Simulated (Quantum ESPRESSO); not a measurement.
Sn2Ir:

```
Ir Sn
1.0
     0.00000    3.16900    3.16900
     3.16900    0.00000    3.16900
     3.16900    3.16900    0.00000
Ir Sn
1 2
Direct
  0.00000 0.00000 0.00000
  0.75000 0.75000 0.75000
  0.25000 0.25000 0.25000
```

A run of Quantum ESPRESSO 7.5 on this cell left the log below. Logs are shortened: lines on timing, memory, paths and dates and some standing lists are left out, and cuts for length are marked.

```text
This program is part of the open-source Quantum ESPRESSO suite
     for quantum simulation of materials; please cite
[... 6 lines left out ...]
     using ibrav=0 with symmetry is DISCOURAGED, use correct ibrav instead

     K-points division:     npool     =       2
     Subspace diagonalization in iterative solution of the eigenvalue problem:
     a serial algorithm will be used

     G-vector sticks info
     --------------------
     sticks:   dense  smooth     PW     G-vecs:    dense   smooth      PW
     Sum        3091    1531    439               113443    39957    6183

     Using Slab Decomposition

     bravais-lattice index     =            0
     lattice parameter (alat)  =       8.4691  a.u.
     unit-cell volume          =     429.5298 (a.u.)^3
     number of atoms/cell      =            3
     number of atomic types    =            2
     number of electrons       =        43.00
     number of Kohn-Sham states=           30
     kinetic-energy cutoff     =      78.0000  Ry
     charge density cutoff     =     626.0000  Ry
     scf convergence threshold =      6.0E-10
     mixing beta               =       0.5000
     number of iterations used =            8  plain     mixing
     energy convergence thresh.=      1.0E-05
     force convergence thresh. =      4.0E-04
     press convergence thresh. =      3.0E-01
     Exchange-correlation= SLA  PW   PSX  PSC
                           (   1   4  10   8   0   0   0)
     nstep                     =           40

     celldm(1)=   8.469077  celldm(2)=   0.000000  celldm(3)=   0.000000
     celldm(4)=   0.000000  celldm(5)=   0.000000  celldm(6)=   0.000000

     crystal axes: (cart. coord. in units of alat)
               a(1) = (   0.000000   0.707107   0.707107 )
               a(2) = (   0.707107   0.000000   0.707107 )
               a(3) = (   0.707107   0.707107   0.000000 )

     reciprocal axes: (cart. coord. in units 2 pi/alat)
               b(1) = ( -0.707107  0.707107  0.707107 )
               b(2) = (  0.707107 -0.707107  0.707107 )
               b(3) = (  0.707107  0.707107 -0.707107 )

     PseudoPot. # 1 for Ir read from file:
     ir_pbesol_v1.2.uspp.F.UPF
[... 1221 lines left out ...]
               b(2) = (  0.715767 -0.715767  0.715767 )
               b(3) = (  0.715767  0.715767 -0.715767 )

     PseudoPot. # 1 for Ir read from file:
     ir_pbesol_v1.2.uspp.F.UPF
     Pseudo is Ultrasoft + core correction, Zval = 15.0
     Generated by new atomic code, or converted to UPF format
     Using radial grid of  983 points,  7 beta functions with:
                l(1) =   0
                l(2) =   0
                l(3) =   1
                l(4) =   1
                l(5) =   1
                l(6) =   2
                l(7) =   2
     Q(r) pseudized with  8 coefficients,  rinner =    1.400   1.400   1.400
                                                       1.400   1.400

     PseudoPot. # 2 for Sn read from file:
     sn_pbesol_v1.4.uspp.F.UPF
     Pseudo is Ultrasoft + core correction, Zval = 14.0
     Generated by new atomic code, or converted to UPF format
     Using radial grid of  891 points,  6 beta functions with:
                l(1) =   0
                l(2) =   0
                l(3) =   1
                l(4) =   1
                l(5) =   2
                l(6) =   2
     Q(r) pseudized with  8 coefficients,  rinner =    1.350   1.350   1.350
                                                       1.350   1.350

     atomic species   valence    mass     pseudopotential
     Ir               15.00   192.21700     Ir( 1.00)
     Sn               14.00   118.71000     Sn( 1.00)

     48 Sym. Ops., with inversion, found

   Cartesian axes

     site n.     atom                  positions (alat units)
         1        Ir     tau(   1) = (   0.0000000  -0.0000000   0.0000000  )
         2        Sn     tau(   2) = (   1.0478265   1.0478265   1.0478265  )
         3        Sn     tau(   3) = (   0.3492755   0.3492755   0.3492755  )

     number of k points=    20  Fermi-Dirac smearing, width (Ry)=  0.0037
                       cart. coord. in units 2pi/alat
        k(    1) = (   0.0000000   0.0000000   0.0000000), wk =   0.0058309
        k(    2) = (   0.1022525   0.1022525  -0.1022525), wk =   0.0466472
        k(    3) = (   0.2045050   0.2045050  -0.2045050), wk =   0.0466472
        k(    4) = (   0.3067574   0.3067574  -0.3067574), wk =   0.0466472
        k(    5) = (   0.2045050   0.0000000  -0.0000000), wk =   0.0349854
        k(    6) = (   0.3067574   0.1022525  -0.1022525), wk =   0.1399417
[... 12 lines left out ...]
        k(   19) = (  -0.1022525  -0.5112624   0.7157673), wk =   0.1399417
        k(   20) = (   0.0000000  -0.4090099   0.6135149), wk =   0.1399417

     Dense  grid:   109843 G-vectors     FFT dimensions: (  72,  72,  72)

     Smooth grid:    38517 G-vectors     FFT dimensions: (  48,  48,  48)

     Initial potential from superposition of free atoms

     starting charge      40.4999, renormalised to      43.0000

     negative rho (up, down):  3.816E-01 0.000E+00
     Starting wfcs are   30 randomized atomic wfcs

     Self-consistent Calculation

     iteration #  1     ecut=    78.00 Ry     beta= 0.50
     Davidson diagonalization with overlap
     c_bands:  1 eigenvalues not converged
     c_bands:  1 eigenvalues not converged
     c_bands:  1 eigenvalues not converged
     c_bands:  1 eigenvalues not converged
     ethr =  1.00E-06,  avg # of iterations = 18.9
[... 280 lines left out ...]
     negative rho (up, down):  3.193E-01 0.000E+00
          total   stress  (Ry/bohr**3)                   (kbar)     P=       49.53
   0.00033672   0.00000000   0.00000000           49.53        0.00        0.00
   0.00000000   0.00033672  -0.00000000            0.00       49.53       -0.00
  -0.00000000   0.00000000   0.00033672           -0.00        0.00       49.53

=------------------------------------------------------------------------------=
   JOB DONE.
=------------------------------------------------------------------------------=
```

What input gives this log?

Relaxation of cell and atoms with PBEsol, no spin polarisation. The files as run (others can give the same):

pw.in
```
&CONTROL
  calculation = 'vc-relax'
  prefix = 'pwscf'
  outdir = './tmp'
  pseudo_dir = './pseudo'
  tprnfor = .true.
  tstress = .true.
  disk_io = 'low'
  nstep = 40
  forc_conv_thr = 0.0004
  etot_conv_thr = 1d-05
/
&SYSTEM
  ibrav = 0
  A = 4.48164278
  nat = 3
  ntyp = 2
  ecutwfc = 78
  ecutrho = 626
  nbnd = 30
  occupations = 'smearing'
  smearing = 'fd'
  degauss = 0.00367493
/
&ELECTRONS
  conv_thr = 6d-10
  electron_maxstep = 120
  mixing_beta = 0.5
/
&IONS
  ion_dynamics = 'bfgs'
/
&CELL
  cell_dynamics = 'bfgs'
  press = 50
  press_conv_thr = 0.3
/
ATOMIC_SPECIES
Ir   192.2170 ir_pbesol_v1.2.uspp.F.UPF
Sn   118.7100 sn_pbesol_v1.4.uspp.F.UPF
CELL_PARAMETERS alat
   0.0000000000    0.7071067811    0.7071067811
   0.7071067811    0.0000000000    0.7071067811
   0.7071067811    0.7071067811    0.0000000000
ATOMIC_POSITIONS alat
Ir     0.0000000000    0.0000000000    0.0000000000
Sn     1.0606601716    1.0606601716    1.0606601716
Sn     0.3535533905    0.3535533905    0.3535533905
K_POINTS automatic
7 7 7 0 0 0
```

Potentials or basis: GBRV 1.5 PBEsol.
Command:
```console
$ OMP_NUM_THREADS=1 mpirun -n 2 pw.x -nk 2 -in pw.in > pw.out
```

Run time: the PBEsol cell relaxation behind this (3 atoms in its input) took 3.6 min (wall time) on 2 MPI ranks of Arm Neoverse V1. The host was shared with other jobs, which can slow a run.
